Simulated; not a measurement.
**Trial inputs on AlN**

All trials start from this input:

```yaml
crystal:
  lattice:
    - [0.0, 2.034518, 2.034518]
    - [2.034518, 0.0, 2.034518]
    - [2.034518, 2.034518, 0.0]
  atoms:
    - { symbol: Al, position: [0.5, 0.5, 0.5] }
    - { symbol: "N", position: [0.0, 0.0, 0.0] }
basis:
  ecutwfc: 420
kpoints:
  mp_grid: { grid: [6, 6, 6] }
hamiltonian:
  xc: pbe
scf:
  occupations: { method: gaussian, width: 0.1 }
output:
  forces: true
  stress: true
  eigenvalues: true
```

Command:

```bash
dft run input.yaml --threads 1 --pin off --max-ram 1331MiB --backend cpu --events-out ev --progress --plain --runs-dir out
```

The run converges in 6 SCF iterations on 16 irreducible k-points: pressure 0.27 GPa, gap on the sampled k-points 4.44 eV.

The inputs are trials, many of them unsound on purpose. Their numbers show the effect of the settings and aren't properties of the material. Each trial's input is given as a difference from the reference's; energies are extrapolated to zero smearing where there is one, and pressure is positive in compression. Charged cells sit in a uniform background, and their pressures hang on that convention.

Trial 1:

```diff
 hamiltonian:
+  hubbard: { sites: [{ species: "N", l: p, u_eff: 1.3 }] }
 scf:
+  mixing: { algorithm: broyden, beta: 0.21, ndim: 12, preconditioner: none }
+  initial_density: { chi_scale: 0, normalization: atom }
+  max_iter: 57
```

What does the program give?

The run converges in 8 SCF iterations on 16 irreducible k-points: pressure -1.76 GPa, gap on the sampled k-points 4.66 eV. Under a U the state reached may not be the lowest.

Trial 2 (strained):

```diff
 crystal:
   lattice:
-    - [0.0, 2.034518, 2.034518]
-    - [2.034518, 0.0, 2.034518]
-    - [2.034518, 2.034518, 0.0]
+    - [0.0079939561, 2.0083868745, 2.0235995784]
+    - [1.9915376219, 0.0056256828, 2.0259678517]
+    - [1.9897482645, 2.0089657903, 0.0074150402]
 scf:
-  occupations: { method: gaussian, width: 0.1 }
+  occupations: { method: tetrahedron_uncorrected }
```

How does this run end?

The run converges in 6 SCF iterations on 112 irreducible k-points: energy 15.8 meV per atom above the reference, pressure 12.73 GPa, gap on the sampled k-points 4.72 eV. It warns that the printed bands weren't solved further after the SCF.

Trial 3 (atoms moved):

```diff
 crystal:
   atoms:
-    - { symbol: Al, position: [0.5, 0.5, 0.5] }
-    - { symbol: "N", position: [0.0, 0.0, 0.0] }
+    - { symbol: Al, position: [0.5093673106, 0.4749150377, 0.4606501997] }
+    - { symbol: "N", position: [-0.0718459141, 0.1193083449, -0.0069401865] }
 basis:
-  ecutwfc: 420
+  ecutwfc: 220
```

What does the program give?

The run converges in 6 SCF iterations on 112 irreducible k-points: energy 1.50 eV per atom above the reference, pressure 34.02 GPa (unreliable at so low a cutoff), largest force 5.202 eV/Å (unreliable too), gap on the sampled k-points 4.01 eV. It warns that the cutoff lies under the recommended one, 420 eV for these potentials.

Trial 4:

```diff
+total_charge: 2
 scf:
+  max_iter: 300
 output:
+  dos: { method: smearing }
```

What does the program give?

The run converges in 6 SCF iterations on 16 irreducible k-points: pressure 175 GPa (with the neutralising background of the charged cell), no gap.

Trial 5 (one atom moved):

```diff
 crystal:
   atoms:
-    - { symbol: "N", position: [0.0, 0.0, 0.0] }
+    - { symbol: "N", position: [0.1228792274, 0.1228792274, -0.1228792274] }
 basis:
-  ecutwfc: 420
+  ecutwfc: 640
 kpoints:
-  mp_grid: { grid: [6, 6, 6] }
+  mp_grid: { grid: [1, 1, 1] }
 hamiltonian:
-  xc: pbe
+  xc: pw92
 scf:
-  occupations: { method: gaussian, width: 0.1 }
+  occupations: { method: tetrahedron_uncorrected }
+  max_iter: 94
```

What happens?

The run converges in 7 SCF iterations on 1 irreducible k-point: pressure 124 GPa, largest force 2.624 eV/Å, gap on the sampled k-points 3.96 eV. It warns that the tetrahedra were set aside for another filling of the bands.

Trial 6:

```diff
 crystal:
   lattice:
-    - [0.0, 2.034518, 2.034518]
-    - [2.034518, 0.0, 2.034518]
-    - [2.034518, 2.034518, 0.0]
+    - [0.0, 2.1438290776, 2.1438290776]
+    - [2.1438290776, 0.0, 2.1438290776]
+    - [2.1438290776, 2.1438290776, 0.0]
+  symmetry: { space_group: 225 }
 basis:
+  xc_grid: 3
 scf:
+  max_iter: 86
```

How does this run end?

The program refuses the input:

```text
Error: YAML parse error: error: line 9 column 15: unknown field `space_group`, expected one of detect, time_reversal, analysis, tolerance, snap_tolerance, spin_inversion_symmetry
```

Next try, with these keys changed back:

```diff
 crystal:
-  symmetry: { space_group: 225 }
```

The run converges in 6 SCF iterations on 16 irreducible k-points: energy 145 meV per atom above the reference, pressure -28.61 GPa, gap on the sampled k-points 3.05 eV.

Cost: 7 of the runs behind this (inputs of 2 atoms) took 1.2 to 3.5 s of wall time each (median 2.2 s), on one thread (processor not recorded). Of these: PBE single point (5 runs), 1.9 to 3.5 s each; PBE+U single point, 2.7 s. Each time covers all that its run computed. The program was a development build.
